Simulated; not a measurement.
Write the native input for the program that does the following.

```yaml
Task: projected density of states
Functional: r2SCAN
Potentials_or_basis: built-in PAW
Cutoff: "500 eV (not typed: the program's choice for these potentials)"
k_mesh: 6 × 6 × 6
Occupations: fermi-dirac, width 0.05 eV
Spin: no spin polarisation
Hubbard_terms: Zr d U = 3 eV
Hubbard_projectors: ortho-atomic (the default)
Double_counting: fll (the default)
```

ZrPbO3:

```
CELL_PARAMETERS angstrom
4.20893 0.00000 0.00000
0.00000 4.20893 0.00000
0.00000 0.00000 4.20893
ATOMIC_POSITIONS crystal
Pb 0.50000 0.50000 0.50000
Zr 0.00000 0.00000 0.00000
O 0.00000 0.50000 0.00000
O 0.00000 0.00000 0.50000
O 0.50000 0.00000 0.00000
```

The cell is a database's computed one.

The input as run:

input.yaml

```yaml
crystal:
  lattice:
    - [4.208933, 0.0, 0.0]
    - [0.0, 4.208933, 0.0]
    - [0.0, 0.0, 4.208933]
  atoms:
    - { symbol: Pb, position: [0.5, 0.5, 0.5] }
    - { symbol: Zr, position: [0.0, 0.0, 0.0] }
    - { symbol: O, position: [0.0, 0.5, 0.0] }
    - { symbol: O, position: [0.0, 0.0, 0.5] }
    - { symbol: O, position: [0.5, 0.0, 0.0] }
hamiltonian:
  xc: r2scan
  pseudopotentials: { kind: paw }
  hubbard: { sites: [{ species: Zr, l: d, u_eff: 3.0 }] }
kpoints:
  mp_grid: { grid: [6, 6, 6] }
scf:
  occupations: { method: fermi_dirac, width: 0.05 }
  n_extra_bands: 12
output:
  forces: true
  stress: true
  eigenvalues: true
  dos: { projected: true, de: 0.05, nscf_kmesh: { grid: [9, 9, 9] } }
```

Potentials or basis: built-in PAW.

The run is started by

```console
$ dft run input.yaml --threads 2 --pin off --max-ram 5632MiB --backend cpu --events-out ev --progress --plain --runs-dir out
```

Results of the run:

The pressure is -4.1 GPa. The band gap on the k mesh is 2.68 eV, indirect (least direct gap 2.82 eV).

Caveat: spin-orbit coupling is left out, which as a rule narrows the gap of such compounds by several tenths of an eV; the PAW data sets come from PBE, with cores solved anew for the run's functional, which leaves a small shift of forces and pressure; the density of states is complete only up to the lowest level of the last band computed.

Run time: 8.6 s on 2 threads of Arm Neoverse V1 (shared host), peak memory 0.56 GiB.
